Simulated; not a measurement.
# V3P: competing structures

Computed with an electronic-structure code, DFT PBE, scalar-relativistic, plane waves, PAW. All cells share a 420 eV cutoff and Γ-centred k meshes spaced at most 0.3 Å⁻¹ (0.19 for metals, 2π included).

These are static lattice energies at zero pressure. Larger cells and other orderings weren't all tried, so the list isn't exhaustive. The k mesh leaves about 4 meV/atom of noise in metals. No run is spin-polarised.

```json
{"#": "1", "started from": "database cell", "space group": "P4_2/n (No. 86)", "atoms": "32", "V (Å³/atom)": "12.9", "ΔE (meV/atom)": "0", "gap on mesh (eV)": "0.00"}
{"#": "2", "started from": "Cu3Au (L1_2) type", "space group": "Pm-3m (No. 221)", "atoms": "4", "V (Å³/atom)": "12.6", "ΔE (meV/atom)": "202", "gap on mesh (eV)": "0.00"}
{"#": "3", "started from": "BiF3 (D0_3) type", "space group": "Fm-3m (No. 225)", "atoms": "4", "V (Å³/atom)": "12.4", "ΔE (meV/atom)": "344", "gap on mesh (eV)": "0.00"}
```

The lowest structure: Space group P4_2/n (No. 86), tetragonal, a = 9.334 Å, c = 4.738 Å. V on Wyckoff site g (8 atoms of the primitive cell) is coordinated by 4 P at 2.36–2.45 Å and 2 V at 2.60–2.68 Å (next V at 2.76 Å); V on Wyckoff site g (8 atoms of the primitive cell) is coordinated by 2 P at 2.37–2.43 Å, 10 V at 2.58–2.95 Å and 1 P at 2.69 Å (next V at 3.19 Å); V on Wyckoff site g (8 atoms of the primitive cell) has 1 V at 2.31 Å, 2 P at 2.38–2.41 Å and 11 V at 2.74–2.95 Å; P has 8 V at 2.36–2.45 Å and 1 V at 2.69 Å. Its energy against the elements is -0.68 eV/atom. Formation energies are uncorrected and refer to the lowest elemental structures computed at the same level.

Space group P4_2/n:1 (No. 86). a = 9.334 Å, b = 9.334 Å, c = 4.738 Å, α = 90.00°, β = 90.00°, γ = 90.00°
| atom | site | symmetry | x | y | z |
| --- | --- | --- | --- | --- | --- |
| V | 8g | 1 | 0.8524 | 0.0103 | 0.2629 |
| V | 8g | 1 | 0.8044 | 0.2843 | 0.9911 |
| V | 8g | 1 | 0.4171 | 0.9083 | 0.0183 |
| P | 8g | 1 | 0.2917 | 0.5205 | 0.7346 |

The second: Space group Pm-3m (No. 221), cubic, a = 3.692 Å. Around V lie 4 P at 2.61 Å and 8 V at 2.61 Å; around P lie 12 V at 2.61 Å.

Run times: 7 of the runs behind this took 4.7 s to 5.4 min of wall time each (median 14 s), on 1 to 4 threads of various Arm Neoverse and Intel Xeon processors (where recorded). Launch command of the longest: `dft run input.yaml --threads 4 --pin off --max-ram 10240MiB --backend cpu --events-out ev --progress --plain --runs-dir out`. Some hosts were shared with other jobs. The program was a development build.
